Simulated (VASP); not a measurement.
**HfCo: changing the Hubbard U on Co d, Hf d**

Symmetry: Cmcm, No. 63, orthorhombic system. Conventional cell: a = 3.166 Å, b = 9.398 Å, c = 4.180 Å, α = 90.00°, β = 90.00°, γ = 90.00°. Around Hf (site symmetry m2m) lie 7 Co at 2.58 to 2.67 Å. Around Co (site symmetry m2m) lie 7 Hf at 2.58 to 2.67 Å and 2 Co at 2.63 Å.

The cell comes from a database or a generator and needn't be the stable form of this composition.

Kept alike: task single point; functional LDA; k mesh 7 × 7 × 5; occupations fermi-dirac, width 0.05 eV; collinear spin, antiferromagnetic start. Program: VASP, LDA PAW files Co, Hf_pv, 520 eV. The mesh is that of the run's cell of 4 atoms. No spin-orbit coupling.

| run | pressure (GPa) | largest site moment (μB) |
| --- | --- | --- |
| A | 12.99 | 1.42 |
| B | -5.43 | 0.34 |
| C | 6.97 | 1.21 |
| D | 24.08 | 1.68 |
| E | 1.07 | 0.88 |
| F | -2.54 | 0.63 |

Pressure is positive in compression; the values hold the error of the finite cutoff, so their zero can differ a little from the energy's minimum. For a metal such a mesh leaves the last digits unconverged. How U acts hangs on the program's projectors. The runs hold the magnetic state that their start led to, which needn't be the lowest. Site moments count inside each atom's sphere or projector. U enters in Dudarev's form.

Q: The runs differ in the Hubbard U on Co d, Hf d alone: 2; 3; 4; 5; 6; 8 eV. Which run is which?

A: Run A is 6 eV; run B is 2 eV; run C is 5 eV; run D is 8 eV; run E is 4 eV; run F is 3 eV. The pressure rises from -5.43 to 24.08 GPa between 2 and 8 eV. U localises the shell and weakens its bonds, so the cell pushes outwards. The largest site moment rises from 0.34 to 1.68 μB between 2 and 8 eV. U favours whole occupations of the shell, which as a rule raises the local moment.

Timing: 6 timed runs behind this (LDA+U single point; inputs of 4 atoms) took 3.2 to 4.5 min of wall time each (median 3.8 min), on one MPI rank of AMD EPYC 9R45 (Zen 5). Launch command: `mpirun -np 1 vasp_std > vasp.out`. The hosts were shared with other jobs.
